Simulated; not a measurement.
What a change of settings does to a run on TiOs

The cell is COD entry 1537945, as deposited and not checked against the literature; nothing was relaxed. The listed cell was then made from it by scaling, straining or moving an atom.

First run: DFT, PBE, PAW with the program's default frozen-core files, scalar-relativistic.

Command: `dft run input.yaml --threads 1 --pin off --max-ram 2048MiB --backend cpu --events-out ev --progress --plain --runs-dir out` The run took about 7.8 s on 1 thread of a shared machine.

```yaml
crystal:
  lattice:
    - [3.2032, 0.0, 0.0]
    - [0.0, 3.2032, 0.0]
    - [0.0, 0.0, 3.08]
  atoms:
    - { symbol: Ti, position: [0.5, 0.5, 0.5] }
    - { symbol: Os, position: [0.0, 0.0, 0.0] }
kpoints:
  mp_grid: { grid: [13, 13, 13] }
scf:
  occupations: { method: fermi_dirac, width: 0.03 }
hamiltonian:
  xc: pbe
  pseudopotentials: { kind: paw }
output:
  forces: true
  stress: true
  eigenvalues: true
  efg: { contact_densities: true }
```

Result: converged; pressure -13.62 GPa; no gap on the k mesh; 6 SCF iterations.

No spin–orbit coupling, which matters for the heavy atoms here.

A second input differs as follows:

```diff
@@ -11,4 +11,5 @@
 scf:
   occupations: { method: fermi_dirac, width: 0.03 }
+  max_iter: 75
 hamiltonian:
   xc: pbe
@@ -19,3 +20,5 @@
   eigenvalues: true
   efg: { contact_densities: true }
+basis:
+  ecutwfc: "80 eV"
```

Question: What is wrong with it, and what does the program do?

Answer: The fault is a cutoff far too low. The run converged; energy at zero smearing +194906.5 meV/atom from the first run; pressure -52.4 GPa; no gap on the k mesh; 11 SCF iterations. Such numbers aren't properties of the crystal. The log ends:
```
            electrostatic potential = -15372.347342 V   contact ρ = 10312279.629333 e/Å³
--- Band table (eV; the first three rows and the last of 196) ---
  k-point 0: bands = ["-90.0187", "-64.8549", "-34.9333", "-33.9761", "-33.9761", "-12.6301", "-11.8357", "-11.8357", "12.8394", "13.2044", "13.5114", "21.6287", "21.6287", "22.0867", "27.9530", "28.7440", "29.0989", "29.0989"]
  k-point 1: bands = ["-88.0031", "-64.7063", "-32.8714", "-32.8714", "-25.8499", "-12.2386", "-11.7719", "-11.7719", "13.3282", "13.8017", "18.3906", "22.0664", "23.9940", "23.9940", "28.2598", "28.8089", "29.1459", "29.2716"]
  k-point 2: bands = ["-88.0727", "-64.6885", "-32.8652", "-32.8652", "-26.4238", "-12.2045", "-11.6841", "-11.6841", "13.7067", "13.9664", "18.9531", "22.0051", "23.3093", "23.3093", "28.5129", "28.5265", "28.8067", "28.8067"]
  k-point 195: bands = ["-91.1585", "-65.8858", "-30.1356", "-28.3268", "-28.3152", "-20.7836", "-19.2067", "-19.2017", "19.2502", "19.3188", "19.6438", "22.5338", "23.2581", "23.6166", "24.9709", "27.1592", "27.7059", "30.5069"]
```
